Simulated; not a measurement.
# InRh under changes of volume

One of the cells (16.323 Å³/atom); the others are scaled copies at fixed shape and fractional positions:

```
CELL_PARAMETERS angstrom
3.19600 0.00000 0.00000
0.00000 3.19600 0.00000
0.00000 0.00000 3.19600
ATOMIC_POSITIONS crystal
In 0.50000 0.50000 0.50000
Rh 0.00000 0.00000 0.00000
```

| Quantity | Value |
| --- | --- |
| Program | unnamed code |
| Functional | PBEsol |
| Potentials or basis | built-in PAW earlier set |
| Cutoff | 710 eV (not typed: the program's choice for these potentials) |
| k mesh | 8 × 8 × 8 |
| Occupations | fermi-dirac, width 0.05 eV |
| Spin | no spin polarisation |

```csv
volume (Å³/atom),energy over the lowest point (meV/atom),pressure (GPa)
15.343,28.06,11.1
15.670,10.26,6.5
15.996,1.24,2.5
16.323,0.00,-1.1
16.649,5.64,-4.3
16.976,17.37,-7.1
17.302,?,?
```

Question: What does the run at 17.302 Å³/atom give?

Answer: Energy over the lowest point 34.43 meV/atom; pressure -9.6 GPa.

Worked out: A Birch-Murnaghan fit of order 3 (a polynomial in V^(-2/3)) to the other rows has its minimum at 16.21 Å³/atom with B0 = V·E''(V) = 174 GPa and B' = 5.0. It gives 34.46 meV/atom at 17.302 Å³/atom, against the run's 34.43, and -dE/dV = -9.6 GPa, against -9.6.

Energies are extrapolated to zero smearing.

Caveats: the PAW data sets come from PBE, with cores solved anew for the run's functional, which leaves a small shift of forces and pressure.

Cost: 7 timed runs behind this (PBEsol single point; inputs of 2 atoms) took 1.3 to 1.8 s of wall time each (median 1.4 s), on 2 threads of Intel Xeon Platinum 8375C (Ice Lake). Launch command: `dft run input.yaml --threads 2 --pin off --max-ram 5632MiB --backend cpu --events-out ev --progress --plain --runs-dir out`. The hosts were shared, and the program was a development build.
